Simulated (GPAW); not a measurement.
Runs of GPAW 26.7.0 on MoSe2. It takes space group P6_3/mmc (No. 194, hexagonal). Conventional cell: a = 3.288 Å, b = 3.288 Å, c = 12.900 Å, α = 90.00°, β = 90.00°, γ = 120.00°. Mo (site symmetry -6m2) is surrounded by 6 Se at 2.49 Å. Se (site symmetry 3m) is surrounded by 3 Mo at 2.49 Å. 

```csv
task,level,potentials or basis,spin,cell,band path,band points,spin axis theta (degrees),spin axis phi (degrees),optimizer,gap on the mesh (eV),pressure (GPa),largest force (eV/Å)
band structure,vdW-DF2,"GPAW PAW data sets (gpaw-data 1.2.1), pw","SOC, no magnetisation",as given,"GMKGALHA,LM,KH",80,90,45,-,0.81,-,2.12
relaxation of cell and atoms,RPBE+D3,"the program's PAW data sets (release 1.2.1) made for this functional, pw",off,relaxed,-,-,-,-,BFGS,0.90,0.0,-
band structure,PBEint,"PAW data sets generated in the run's folder for this functional, pw","SOC, no magnetisation",as given,"GMKGALHA,LM,KH",60,90,0,-,0.84,4.2,(b)
band structure,WC,"PAW data sets generated in the run's folder for this functional, pw","SOC, no magnetisation",as given,"GMKGALHA,LM,KH",60,0,0,-,(a),3.7,(c)
```

Alike in all rows: k mesh 6 × 6 × 2; cutoff (eV) 600; smearing fermi-dirac 0.05 eV.

Problem. Fill in the values left out.

Solution. (a) 0.83; (b) 0.85; (c) 0.87.

Caveats: spin-orbit coupling was added after a scalar SCF, so levels and gaps hold it while energy, forces, pressure and moments don't (some runs); this program's spin-orbit splittings come out too wide for heavy elements (some runs); the cell's inner coordinates are idealised or old, which leaves forces on the atoms (some runs); the PAW data sets were made with another functional, which shifts forces and pressure a little (some runs); the real-space grid changes only in steps as the cell moves (some runs); this functional lacks dispersion, which binds the layers, so the pressure and a relaxed spacing across them are unreliable (some runs).

A k mesh can miss the band edges, and rows without SOC leave out spin-orbit coupling on Mo, Se.

Runs at the PBE level aren't shown here.

Wall time of the runs with 6 atoms in the input: PBEint band structure with spin-orbit coupling, 4.2 min; WC band structure with spin-orbit coupling, 4.5 min; vdW-DF2 band structure with spin-orbit coupling, 4.9 min; RPBE+D3 cell relaxation, 7.6 min. They ran on one thread of Arm Neoverse V1. Each time covers all that its run computed. The hosts were shared with other jobs.
